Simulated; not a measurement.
YbNi2B2C

Computed with an electronic-structure code (plane waves, PAW, 420 eV cutoff): PBE+U (U_eff = 6 eV on Yb 4f), scalar-relativistic, collinear spin, Γ-centred 6×6×6 mesh, 0.05 eV Gaussian smearing; PAW files: the program's generated set soft_2.

```xyz
6
Lattice="-1.7928 1.7928 5.1063 1.7928 -1.7928 5.1063 1.7928 1.7928 -5.1063" Properties=species:S:1:pos:R:3 pbc="T T T"
B     0.0000    0.0000    3.6274
B     0.0000    0.0000    6.5852
C     0.0000    0.0000    5.1063
Ni    0.0000    1.7928    2.5532
Ni    1.7928    0.0000    2.5532
Yb    0.0000    0.0000    0.0000
```

The chain of runs began from a structure of the Materials Project database, expanded in volume; all values here are this work's own. Such entries can be computed or ordered models and not known phases.

Starting moments: Ni 0.05 μB on each such atom, all parallel.

The open shells were started in several ways at this geometry:
- carried from the relaxation
- from atoms, symmetry kept, no search for lower states
- from atoms, default search
- from atoms, wider search

**Question.** Do they end in different states?

**Answer.** No. All 4 end within 0.5 meV/atom, with a gap of zero (metallic), spin moments none and occupations Yb6 up: 0.98 0.98 0.99 0.99 0.99 0.99 0.99; Yb6 down: 0.98 0.98 0.99 0.99 0.99 0.99 0.99.

No spin–orbit coupling, a notable omission for heavy elements. A U this large suits oxides and halides; in a less ionic compound it may overlocalise the f shell and swell the cell. The k-mesh is coarse, so small energy differences aren't converged.

Run times: 5 of the runs behind this (inputs of 6 atoms) needed 4.7 to 63 s of wall time each (median 43 s), on 4 threads of Arm Neoverse V2. Launch command: `dft run input.yaml --threads 4 --pin off --max-ram 7168MiB --backend cpu --events-out ev --progress --plain --runs-dir out`. The hosts were shared, so the times are rough. The program was a development build.
